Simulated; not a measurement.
**In: the effect of functional**

In:

```
In
1.0
    -1.89499    1.89499    1.89499
     1.89499   -1.89499    1.89499
     1.89499    1.89499   -1.89499
In
1
Direct
  0.00000 0.00000 0.00000
```

This isn't the form of In at room conditions, which is tetragonal.

The cell isn't the ideal one: volume scaled by 1.02.

Alike in all runs:

* Program: an electronic-structure code
* Task: single point
* Potentials or basis: all-electron LAPW, scalar-relativistic
* Cutoff: 175 eV (chosen from the basis error)
* Basis error allowed: 0.001 eV/atom
* k mesh: 10 × 10 × 10
* Occupations: fermi-dirac, width 0.05 eV
* Spin: no spin polarisation

One run gave: pressure -2.0 GPa. Which functional did it use?
A. r2SCAN
B. LDA
C. PBEsol

C.

```tsv
functional	pressure (GPa)
LDA	-3.4
PBEsol	-2.0
r2SCAN	-0.9
```

Cost: 3 timed runs behind this took 2 to 4.2 s of wall time each, on one thread of AMD EPYC 7R13 (Zen 3) or Intel Xeon 6975P-C (Granite Rapids). The hosts were shared, so the times are rough. The program was a development build.
